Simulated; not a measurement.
TbCu:

```
Tb Cu
1.0
     3.45551    0.00000    0.00000
     0.00000    3.45551    0.00000
     0.00000    0.00000    3.45551
Tb Cu
1 1
Direct
  0.50000 0.50000 0.50000
  0.00000 0.00000 0.00000
```

The cell comes from a database or a generator and needn't be the stable form of this composition.

Alike in all runs: program unnamed; functional PBEsol; potentials or basis built-in PAW; cutoff 420 eV (not typed: the program's choice for these potentials); k mesh 6 × 6 × 6; occupations fermi-dirac, width 0.05 eV; hubbard terms Cu d U = 3 eV, Tb f U = 5 eV.

The same cell was started in several ways:

| start | free energy over the lowest (meV/atom) | net moment (μB) | site or absolute moments (μB) | gap |
| --- | --- | --- | --- | --- |
| non-collinear spin, random start of up to 0.37 μB | 0.0 | 6.11 | absolute 6.15 | none (metal or under the smearing width) |
| non-collinear spin, antiferromagnetic start of up to 6 μB | 0.0 | 6.11 | absolute 6.15 | none (metal or under the smearing width) |
| collinear spin, ferrimagnetic start of up to 6 μB | 8.7 | 6.15 | Tb +6.07; Cu -0.02 | none (metal or under the smearing width) |
| no spin polarisation | 3435.1 | - | - | none (metal or under the smearing width) |
| collinear spin, ferromagnetic start of up to 6 μB | 8.7 | 6.15 | Tb +6.07; Cu -0.02 | none (metal or under the smearing width) |

The spin-polarised runs without a constraint all converged, yet they end up to 9 meV/atom apart: a converged run can sit in a state that isn't the lowest. Allowing spin polarisation gains 3435 meV/atom. A still lower state may exist.

Caveats: the magnetic or orbital state may not be the lowest; spin-orbit coupling is left out, which moves the levels of the heavy elements (some runs); U without spin polarisation on a metal has little footing (some runs).

Timing: 5 timed runs behind this (PBEsol+U single point; inputs of 2 atoms) took 5 s to 6.4 min of wall time each (median 58 s), on 2 threads of Arm Neoverse V1. Launch command: `dft run input.yaml --threads 2 --pin off --max-ram 5632MiB --backend cpu --events-out ev --progress --plain --runs-dir out`. The hosts were shared with other jobs. The program was a development build.
